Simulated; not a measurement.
Structure relaxation of TiPbO₃

Computed with DFT PBE, scalar-relativistic, plane waves, PAW. Cutoff 420 eV, Γ-centred k mesh, Gaussian smearing, no spin polarisation in the final step.

The start is a database structure of TiPbO₃, space group P4mm (No. 99).

```yaml
crystal:
  lattice:
    - [3.87955, 0.00000, 0.00000]
    - [0.00000, 3.87955, 0.00000]
    - [0.00000, 0.00000, 4.28589]
  atoms:
    - { symbol: Ti, position: [0.50000, 0.50000, 0.58251] }
    - { symbol: Pb, position: [0.00000, 0.00000, 0.12359] }
    - { symbol: O, position: [0.00000, 0.50000, 0.49416] }
    - { symbol: O, position: [0.50000, 0.00000, 0.49416] }
    - { symbol: O, position: [0.50000, 0.50000, 0.99578] }
```

Steps on the 8×8×6 mesh (5 atoms). 8 of 22 steps are shown, and the free energy counts from the last. Trial steps that were taken back and renewals of the plane-wave basis can be among the rows.

```
step  ΔF (meV/atom) V (Å³/atom) P (GPa) largest force component (eV/Å)
   1           14.0        12.90     3.49                           0.159
   3           10.3        13.35    -0.34                           0.355
   5            7.9        13.52     0.22                           0.124
   9            2.4        13.66     0.59                           0.004
  11            2.0        14.02     0.25                           0.075
  16            0.3        14.04     0.17                           0.102
  20            0.0        14.08     0.01                           0.001
  22            0.0        14.09     0.01                           0.000
```

A final relaxation ran on a 8×8×6 mesh. The relaxed crystal, P4mm (No. 99):

Space group P4mm (No. 99). a = 3.839 Å, b = 3.839 Å, c = 4.779 Å, α = 90.00°, β = 90.00°, γ = 90.00°
```json
{"atom": "Ti", "site": "1b", "symmetry": "4mm", "x": "0.5000", "y": "0.5000", "z": "0.5979"}
{"atom": "Pb", "site": "1a", "symmetry": "4mm", "x": "0.0000", "y": "0.0000", "z": "0.1568"}
{"atom": "O", "site": "2c", "symmetry": "2mm.", "x": "0.0000", "y": "0.5000", "z": "0.4868"}
{"atom": "O", "site": "1b", "symmetry": "4mm", "x": "0.5000", "y": "0.5000", "z": "0.9620"}
```

```
Volume per atom          : 14.09 Å³
Density                  : 7.14 g/cm³
Energy over the elements : -2.314 eV/atom
Gap on the 8×8×6 mesh    : 1.97 eV
```

Energies over the elements count from the elements' standard structures at the same level (O₂ as a molecule), with no empirical corrections.

The final run used a 8×8×6 mesh on its 5-atom cell and 0.02 eV smearing. Spin–orbit coupling is left out.

A structure relaxed within its symmetry needn't be a true minimum.

Cost: 3 runs of about 1.5 core-minutes in all, on AMD EPYC 9R45 (Zen 5) (shared hosts).